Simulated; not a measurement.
Crystal: ZrGeSe.

```
Zr Se Ge
1.0
     3.69000    0.00000    0.00000
     0.00000    3.69000    0.00000
     0.00000    0.00000    8.24000
Zr Se Ge
2 2 2
Direct
  0.50000 0.00000 0.73200
  0.00000 0.50000 0.26800
  0.50000 0.00000 0.38200
  0.00000 0.50000 0.61800
  0.50000 0.50000 0.00000
  0.00000 0.00000 0.00000
```

| Property | Result |
| --- | --- |
| Program | unnamed code |
| Task | relaxation of cell and atoms |
| Functional | r2SCAN |
| Potentials or basis | built-in PAW |
| Cutoff | 500 eV (not typed: the program's choice for these potentials) |
| k mesh | 7 × 7 × 4 |
| Occupations | fermi-dirac, width 0.05 eV |
| Spin | no spin polarisation |

At the start: volume 18.70 Å³/atom.

Problem. How do energy, volume and symmetry change on relaxing?

Solution. It ends after 6 steps and the volume is 19.28 Å³/atom (+3.1 %); space group P4/nmm (No. 129, to 0.05 Å).

The path:
| step | energy change (eV) | largest force (eV/Å) | volume (Å³) |
| --- | --- | --- | --- |
| 1 | 0.0000 | 0.5589 | 112.20 |
| 2 | -0.0620 | 0.0659 | 116.04 |
| 3 | -0.0625 | 0.1001 | 115.66 |
| 4 | -0.0634 | 0.0414 | 115.57 |
| 5 | -0.0637 | 0.0016 | 115.66 |
| 6 | -0.0649 | 0.0015 | 115.66 |

Final structure:
```yaml
crystal:
  lattice:
    - [3.72445, 0.00000, 0.00000]
    - [0.00000, 3.72445, 0.00000]
    - [0.00000, 0.00000, 8.33806]
  atoms:
    - { symbol: Zr, position: [0.50000, 0.00000, 0.73804] }
    - { symbol: Zr, position: [0.00000, 0.50000, 0.26196] }
    - { symbol: Se, position: [0.50000, 0.00000, 0.37788] }
    - { symbol: Se, position: [0.00000, 0.50000, 0.62212] }
    - { symbol: Ge, position: [0.50000, 0.50000, 0.00000] }
    - { symbol: Ge, position: [0.00000, 0.00000, 0.00000] }
```

Caveat: the plane-wave basis is chosen anew once the cell has moved, so the energies of steps on either side of that aren't comparable; the PAW data sets come from PBE, with cores solved anew for the run's functional, which leaves a small shift of forces and pressure.

Timing: the r2SCAN cell relaxation behind this (6 atoms in its input) took 2 min of wall time on 2 threads of Arm Neoverse V1, with a peak memory of 0.77 GiB. Launch command: `dft run input.yaml --threads 2 --pin off --max-ram 5632MiB --backend cpu --events-out ev --progress --plain --runs-dir out`. The host was shared, so the time is rough. The program was a development build.
